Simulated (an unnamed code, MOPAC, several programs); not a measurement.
Energy against volume for LaSF (started from an entry of an open crystallographic database), at fixed shape and fractional coordinates, computed by several methods (PBE and r2SCAN, where shown, with plane waves in the unnamed code); the cell shown is that of r2SCAN. With free coordinates or axes held, a curve is too stiff, and on another method's shape its minimum isn't the method's own volume. The symmetry is P4/nmm (No. 129, tetragonal); conventional cell a = 4.054 Å, c = 6.972 Å, 19.10 Å³ an atom. La is surrounded by 4 F at 2.58 Å and 5 S at 2.94–2.98 Å; S is surrounded by 5 La at 2.94–2.98 Å; F is surrounded by 4 La at 2.58 Å. No spin polarisation and no zero-point or thermal motion. Energies count from each curve's lowest point; fits are third-order Birch-Murnaghan.

Space group P4/nmm:1 (No. 129). a = 4.054 Å, b = 4.054 Å, c = 6.972 Å, α = 90.00°, β = 90.00°, γ = 90.00°

| atom | site | symmetry | x | y | z |
| --- | --- | --- | --- | --- | --- |
| La | 2c | 4mm | 0.5000 | 0.0000 | 0.2299 |
| S | 2c | 4mm | 0.5000 | 0.0000 | 0.6516 |
| F | 2a | -4m2 | 0.0000 | 0.0000 | 0.0000 |

Task: r2SCAN, on the shape of its own relaxed cell, gives
```tsv
V (Å³/atom)	E (meV/atom)
17.952	23.81
18.525	5.65
19.098	0.00
19.671	5.00
20.244	19.08
```
What equilibrium volume and bulk modulus follow?

Result: V₀ = 19.10 Å³ an atom and B₀ = 99 GPa.

PM7 (MOPAC), on the shape of the cell shown, as a cluster of 48 atoms at the zone centre:
```
V (Å³/atom)  E (meV/atom)
     16.806          0.00
     17.952         23.92
     19.098         96.13
     20.244        195.43
     21.390        324.19
```
The lowest point is an end point, so the minimum isn't bracketed.

PBE, on the shape of its own relaxed cell:
```
V (Å³/atom)  E (meV/atom)
     18.109         22.23
     18.687          5.32
     19.265          0.00
     19.843          4.58
     20.421         17.56
```
V₀ = 19.27 Å³ an atom and B₀ = 91 GPa.

light PBE (260 eV, its own mesh), on the shape of the cell shown:
```csv
V (Å³/atom),E (meV/atom)
17.570,15.26
18.334,7.60
19.098,11.26
19.862,0.00
20.626,28.32
21.390,82.14
```
The points scatter about a smooth fit, as a low cutoff and a light mesh can make them, so no fit is quoted.

Wall-clock times, where recorded: PBE single point in the unnamed code (11 runs, 6 atoms), 0.59 to 4 s each on 2 threads; r2SCAN single point in the unnamed code (5 runs, 6 atoms), 9.1 to 11 s each on 2 threads. They ran on Arm Neoverse V2. Each time covers all that its run computed. The hosts were shared, and the unnamed code was a development build.
